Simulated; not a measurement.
# SnP: straining the crystal, a shear that moves c along a

Aim: apply a shear that moves c along a to SnP from +0 to +6 %, where the cell is held and the atoms relax, and follow energy, stress and any gap.

Program: an electronic-structure code. Level of theory: DFT PBE, scalar-relativistic, plane waves, PAW. These are calculated values, not measurements.

2 further runs of the same task are left out: 2 set aside as unsound or not needed.

**1. The structure to begin with**

Symmetry: I4mm, No. 107, tetragonal system. The conventional cell has a = 3.866 Å, b = 3.866 Å, c = 6.104 Å, α = 90.00°, β = 90.00°, γ = 90.00°. Sn (site symmetry 4mm) has 5 P at 2.64 to 2.77 Å as nearest neighbours. P (site symmetry 4mm) is surrounded by 5 Sn at 2.64 to 2.77 Å.

As a file:

```cif
data_structure
_symmetry_space_group_name_H-M 'P 1'
_symmetry_Int_Tables_number 1
_cell_length_a 3.8658
_cell_length_b 3.8658
_cell_length_c 6.1044
_cell_angle_alpha 90.000
_cell_angle_beta 90.000
_cell_angle_gamma 90.000
_cell_volume 91.23
loop_
_atom_site_label
_atom_site_type_symbol
_atom_site_fract_x
_atom_site_fract_y
_atom_site_fract_z
_atom_site_occupancy
Sn1 Sn 0.50000 0.50000 0.49817 1
Sn2 Sn 0.00000 0.00000 0.99817 1
P1 P 0.00000 0.00000 0.42983 1
P2 P 0.50000 0.50000 0.92983 1
```

The unstrained cell comes from an earlier run at this level (4 atoms, E(σ→0) -13559.8766 eV, gap none (metal)).

**2. The cell strained by +2.0 %**

The input, input.yaml:

```yaml
crystal:
  lattice:
    - [3.8657891399, 0.0, 0.0]
    - [0.0, 3.8657891399, 0.0]
    - [0.122088591, 0.0, 6.1044295488]
  atoms:
    - { symbol: Sn, position: [0.5, 0.5, 0.4981662284] }
    - { symbol: Sn, position: [0.0, 0.0, 0.9981662284] }
    - { symbol: P, position: [0.0, 0.0, 0.4298337716] }
    - { symbol: P, position: [0.5, 0.5, 0.9298337716] }
basis:
  ecutwfc: 420
kpoints:
  mp_grid: { grid: [12, 12, 8] }
hamiltonian:
  xc: pbe
scf:
  occupations: { method: gaussian, width: 0.1 }
output:
  forces: true
  stress: true
  eigenvalues: true
relax:
  adjacent_minimum: "off"
  f_tol: 0.008
  max_steps: 40
```

The session goes on with these runs: the cell strained by +4.0 %; At +6.0 %.

Before running it: what results should come out?

**Answer**, as computed:

```
                                  quantity                   value
                       largest energy cost  6.6 meV/atom at +6.0 %
(1/V) d²E/dε², parabola through all points                  25 GPa
```

In words: A parabola through all points has a curvature of 25 GPa, a rough value of the shear constant of this plane and direction. On this cell's mesh the unstrained reference holds a stress of up to 0.11 GPa.

Wall time of the runs: PBE single point (4 atoms), 22 s on one thread (processor not recorded); PBE cell relaxation (2 atoms), 1.9 min on one thread of Arm Neoverse V2; PBE relaxation (3 runs, 4 atoms), 2.6 to 2.7 min each on one thread (processor not recorded). This isn't a like-for-like benchmark. Some hosts were shared with other jobs. The program was a development build.
